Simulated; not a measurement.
**One structure, 4 elements: YN, YP, YAs, YSb**

Plane-wave DFT with scalar-relativistic PAW potentials, cutoff 420 eV, Γ-centred meshes chosen by cell and gap, Gaussian smearing with energies taken to zero width. Every cell was relaxed (cell and atoms) in a run of its own, within the symmetry of its start. Functional: PBE.

All members share space group Fm-3m and the same sites; only the element on one set of sites changes (N, P, As, Sb). Members needn't be the stable form of their composition. Energies over the elements, where given, are against the elements' standard states in the same functional (H₂, N₂, O₂ and halogens uncorrected, Hg as a solid). The first member:

Space group Fm-3m (No. 225). a = 4.906 Å, b = 4.906 Å, c = 4.906 Å, α = 90.00°, β = 90.00°, γ = 90.00°
| atom | site | symmetry | x | y | z |
| --- | --- | --- | --- | --- | --- |
| Y | 4a | m-3m | 0.0000 | 0.0000 | 0.0000 |
| N | 4b | m-3m | 0.5000 | 0.0000 | 0.0000 |

| compound | V (Å³/atom) | a (Å) | gap on mesh (eV) | energy over elements (eV/atom) |
| --- | --- | --- | --- | --- |
| YN | 14.76 | 4.906 | 0.21 | -1.699 |
| YAs | 24.71 | 5.825 | 0.00 | -1.570 |
| YSb | 29.86 | 6.205 | 0.00 | -1.181 |

Problem. Predict the member with P.

Solution. V (Å³/atom) 22.79, a (Å) 5.670, gap on mesh (eV) 0.00, energy over elements (eV/atom) -1.671. Interpolating linearly in period between N and As would give 19.73 Å³/atom (13.4 % too small), with -1.635 eV/atom over the elements. Over the whole series the volume grows at each step down the group; a gap opens only for N (gaps under about 0.1 eV aren't resolved; a zero can be real, or an error of the semilocal functional, which closes small gaps); binding against the elements weakens. Less electronegative, larger anions gain less from charge transfer and lattice energy, in line with the weaker binding.

Spin-orbit coupling is left out, which matters for the bands of heavy elements.

Time and hardware: 9 timed runs behind this (inputs of 2 to 4 atoms) took 4 to 34 s of wall time each (median 13 s), on one thread of various Arm Neoverse and Intel Xeon processors (where recorded). Launch command of the longest: `dft run input.yaml --threads 1 --pin off --max-ram 2560MiB --backend cpu --events-out ev --progress --plain --runs-dir out`. Some hosts were shared, so the times are rough. The program was a development build.
